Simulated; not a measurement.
This input for SnS was spoiled on purpose:

```yaml
crystal:
  lattice:
    - [1.08965562, -3.12752754, 0.0]
    - [1.08965562, 3.12752754, 0.0]
    - [0.0, 0.0, 2.17959284]
  atoms:
    - { symbol: Sn, position: [0.8716774772, 0.1283225228, 0.25] }
    - { symbol: Sn, position: [0.1283225228, 0.8716774772, 0.75] }
    - { symbol: S, position: [0.6517217726, 0.3482782274, 0.25] }
    - { symbol: S, position: [0.3482782274, 0.6517217726, 0.75] }
basis:
  ecutwfc: 420
  ecutrho_ratio: 4
kpoints:
  mp_grid: { grid: [10, 10, 8] }
hamiltonian:
  xc: pbe
scf:
  occupations: { method: gaussian, width: 0.05 }
  max_iter: 100
output:
  forces: true
  stress: true
```

Launched as:
```sh
dft run input.yaml --threads 4 --pin off --max-ram 7168MiB --backend cpu --events-out ev --progress --plain --runs-dir out
```

Task: What is wrong with it?

Result: A lattice far too small. Against the sound input: crystal.lattice: [[1.08965562, -3.12752754, 0.0], [1.08965562, 3.12752754, 0.0], [0.0, 0.0, 2.17959284]] (the cap on iterations is only a precaution).

What the program printed:

```
SCF iter   1: F=—  HF=-13640.621814 eV  |F-HF|=—  |Δ(HF+E_count)|=         —  Δρ=1.35e0  dr2=2.10e2
SCF iter   2: F=—  HF=-13589.408929 eV  |F-HF|=—  |Δ(HF+E_count)|=    5.12e1  Δρ=7.74e-1  dr2=6.98e1
SCF iter   3: F=—  HF=-13568.758620 eV  |F-HF|=—  |Δ(HF+E_count)|=    2.07e1  Δρ=2.09e-1  dr2=8.95e0
SCF iter   4: F=—  HF=-13565.695695 eV  |F-HF|=—  |Δ(HF+E_count)|=    3.06e0  Δρ=3.74e-2  dr2=1.89e-1
SCF iter   5: F=—  HF=-13565.679568 eV  |F-HF|=—  |Δ(HF+E_count)|=   1.61e-2  Δρ=1.43e-2  dr2=1.74e-2
SCF iter   6: F=—  HF=-13565.685770 eV  |F-HF|=—  |Δ(HF+E_count)|=   6.20e-3  Δρ=4.15e-3  dr2=8.82e-4
SCF iter   7: F=—  HF=-13565.686815 eV  |F-HF|=—  |Δ(HF+E_count)|=   1.05e-3  Δρ=9.89e-4  dr2=4.03e-5
SCF iter   8: F=—  HF=-13565.687049 eV  |F-HF|=—  |Δ(HF+E_count)|=   2.34e-4  Δρ=1.28e-4  dr2=1.94e-6
SCF iter   9: F=-13565.687060 eV  HF=-13565.687060 eV  |F-HF|=6.47e-8  |Δ(HF+E_count)|=   1.13e-5  Δρ=2.46e-5  dr2=8.02e-8
```

```
SCF 1 converged in 9 iterations: F = -13565.687060 eV  dr2 = 8.02e-8
SCF converged after 9 iterations
Free energy (F): -13565.687060 eV
E sigma→0 (E₀):  -13565.686242 eV
Entropy (-TS):   -0.001637 eV (-0.409 meV/atom)
Fermi energy:    70.954270 eV
--- Forces (eV/Å), atoms counted from 1 ---
  atom   1  Sn     0.00000000  -102.63576313     0.00000000
  atom   2  Sn     0.00000000   102.63576313     0.00000000
  atom   3  S      0.00000000    84.45696581     0.00000000
  atom   4  S      0.00000000   -84.45696581     0.00000000
--- Stress (GPa, compression-positive) ---
     5447.506600       0.000000       0.000000
        0.000000    5649.172842       0.000000
        0.000000       0.000000    5772.253106
  P = ⅓ Tr σ = 5622.9775 GPa (56229.775 kbar)
```

The run converged all the same; its pressure of 5623 GPa shows the fault against the sound run's. Its energy lies 72155 meV/atom from the sound one. Cost: 3.1 s on 4 threads of Arm Neoverse V2, with other jobs on the host, peak memory 0.34 GiB. The run before the change (PBE, 420 eV, 10×10×8 mesh) gave:

| run | P (GPa) | gap on the mesh (eV) | cell moment (μB) | largest force component (eV/Å) |
| --- | --- | --- | --- | --- |
| sound | 0.0 | 0.39 | – | 0.001 |
| spoiled | 5623.0 | metal | – | 102.636 |

The chain of runs began from a measured cell (COD), expanded in volume. Of that entry: the cell was measured well above room temperature. The relaxation kept the space group but changed the cell's proportions, one axis by 3 % at equal volume, so the results may not describe the measured structure.
